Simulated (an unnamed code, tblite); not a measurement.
## A script for BiF3 (GFN1-xTB)

These are simulated results from tblite 0.8.0, not measurements. The cell began as a measured structure and was relaxed with r2SCAN+rVV10 in plane waves (unnamed code). All runs are without spin polarisation.

It is cubic, Fm-3m (No. 225); conventional cell a = 5.686 Å, 11.49 Å³ an atom. Bi is surrounded by 14 F at 2.46–2.84 Å; F is surrounded by 8 F at 2.46 Å and 6 Bi at 2.84 Å; F is surrounded by 4 Bi at 2.46 Å and 4 F at 2.46 Å.

tblite solves periodic systems at the zone centre alone, so the script builds a cluster of 2×2×2 conventional cells (128 atoms), which folds in a coarse mesh of k points.

run.py reads:

```python
import json
from ase import Atoms
from ase.build import make_supercell
from ase.units import Bohr, GPa, Hartree
from tblite.interface import Calculator

atoms = Atoms(['Bi', 'F', 'F', 'F'],
              cell=[[0.0, 2.84296062, 2.84296062], [2.84296062, 0.0, 2.84296062], [2.84296062, 2.84296062, 0.0]],
              scaled_positions=[[0.0, 0.0, 0.0], [0.5, 0.5, 0.5], [0.25, 0.25, 0.25], [0.75, 0.75, 0.75]],
              pbc=True)
cluster = make_supercell(atoms, [[-2, 2, 2], [2, -2, 2], [2, 2, -2]])
calc = Calculator('GFN1-xTB', cluster.numbers, cluster.positions / Bohr, lattice=cluster.cell[:] / Bohr, periodic=cluster.pbc)
calc.set('temperature', 0.02 / Hartree)
calc.set('max-iter', 150)
res = calc.singlepoint()
levels = res.get('orbital-energies') * Hartree
nv = round(res.get('orbital-occupations').sum() / 2)
cells = len(cluster) // len(atoms)
out = {'energy_per_cell': res.get('energy') * Hartree / cells, 'homo': levels[nv - 1], 'lumo': levels[nv],
       'stress': (-res.get('virial') * Hartree / cluster.get_volume() / GPa).tolist(), 'charges': res.get('charges')[:len(atoms)].tolist(), 'electrons': 2 * nv / cells}
json.dump(out, open('results.json', 'w'))
for key, value in out.items():
    print(key, value)
```

Command: `python run.py`.

What it printed:

```
------------------------------------------------------------
  cycle        total energy    energy error   density error
------------------------------------------------------------
      1     -533.8629254339  -5.3326695E+02   1.1435689E+00
      2     -563.7367773095  -2.9873852E+01   2.2621672E-01
      3     -564.2904827382  -5.5370543E-01   2.0797562E-01
      4     -563.4965657113   7.9391703E-01   2.4575795E-01
      5     -550.9508344729   1.2545731E+01   6.8124039E-01
      6     -565.2729454624  -1.4322111E+01   9.9586257E-02
      7     -565.4897978123  -2.1685235E-01   5.3283706E-02
      8     -565.5784544983  -8.8656686E-02   1.3729963E-02
      9     -565.5840470454  -5.5925471E-03   4.5653663E-03
     10     -565.5847416216  -6.9457623E-04   2.6005178E-04
     11     -565.5847352442   6.3774100E-06   5.2545038E-04
     12     -565.5847350537   1.9046968E-07   5.2324054E-04
     13     -565.5847441969  -9.1431788E-06   1.8130059E-05
     14     -565.5847442074  -1.0500344E-08   3.2350446E-06
------------------------------------------------------------

energy_per_cell -480.9482751287834
homo -15.82244571665306
lumo -13.140711350223981
stress [[-9.70463220687922, -5.815893273418861e-06, -5.8158932729895105e-06], [-5.815893272865748e-06, -9.704632206879236, -5.815893272983617e-06], [-5.8158932728418565e-06, -5.815893273053722e-06, -9.704632206879285]]
charges [1.0425654662757744, -0.47897403269306404, -0.2817953501994801, -0.28178938748142235]
electrons 26.0
```

The cycle table is in hartree for the whole cluster, and the lines after it are in eV (the energy for one cell). The printed stress is in GPa and positive in compression, and the pressure is its mean diagonal.

GFN1-xTB gives a gap of 2.68 eV. On the same cell, plane-wave PBE (unnamed code, 8×8×8 k points and the special points) gives a gap of 4.25 eV and r2SCAN a gap of 4.89 eV; on shared hosts these took about 2.3 and 5.5 core-seconds on the 4-atom cell. Spin-orbit coupling, left out in all these runs, can cut or reorder the gap by tenths of an eV, up to about 1 eV with Pb or Bi. xTB was fitted to molecules, so gaps, charges and pressures of solids can be far off, and the gap also depends on the size of the cluster.

The same script was run on cells scaled at fixed shape and fractional coordinates:

```
volume (Å³/atom)  energy (meV/atom)  pressure (GPa, positive in compression)  gap (eV)
           10.11               -6.3                                    10.87      3.86
           10.80              -25.0                                    -1.37      3.21
           11.49                0.0                                    -9.70      2.68
           12.18               54.8                                   -15.38      2.25
           12.87              129.7                                   -19.14      1.91
```

A Birch-Murnaghan fit puts the minimum at 10.71 Å³/atom, 6.8 % below the given cell, with a bulk modulus of 164 GPa at fixed shape.

xTB was fitted mostly to molecules, and a small cluster samples few k points, so gaps, pressures and kinks along a curve can be far from a solid's.

Spin-orbit coupling is left out; in compounds of Pb, Bi, Tl or Hg it can lower a gap by up to about 1 eV, split its edges or invert the bands.
